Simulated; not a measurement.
**ScS: how the free axis answers a strain**

ScS, Fm-3m, a = 5.218 Å. The structure is a COD entry; whether it is the stable form wasn't checked. The program: PBE, PAW, 420 eV, Γ-centred 12×12×8 mesh on 4 atoms, Gaussian smearing 0.10 eV; no spin polarisation. Series: biaxial strain in the a-b plane, c and atoms relaxed; x is the strain in per cent. The axes a, b, c are those of the computed cell (3.690, 3.690, 5.218 Å), along [1 1 0], [-1 1 0], [0 0 1] of the cell named above. y is the change of c in per cent of 5.218 Å.

| x (%) | y (%) |
| --- | --- |
| -4.5 | 1.19 |
| -3.0 | 0.80 |
| -1.5 | 0.43 |
| 0.0 | 0.00 |
| 1.5 | ? |
| 3.0 | -0.88 |
| 4.5 | -1.27 |

Fit y = c1 x + c2 x² to the other rows, say what c1 measures, and predict the missing y.

Least squares on the rows shown. y = −0.2759 x − 0.002334 x². With no stress along c, c1 = −2C12/C11 = -0.276. With a term in x³ added, the coefficient of x becomes -0.2871, 4 % more, which shows how far this figure hangs on the form. At x = 1.5 the fit asked for gives -0.42 %. The run gave -0.44 %, so the fit is 0.02 % too high, within twice the rms miss on the fitted rows (0.02 %).

Wall-clock times with 4 atoms in the input, where recorded: PBE single point, 6.7 s; PBE cell relaxation (6 runs), 36 to 61 s each. They ran on one thread (processor not recorded). Each time covers all that its run computed. The program was a development build.
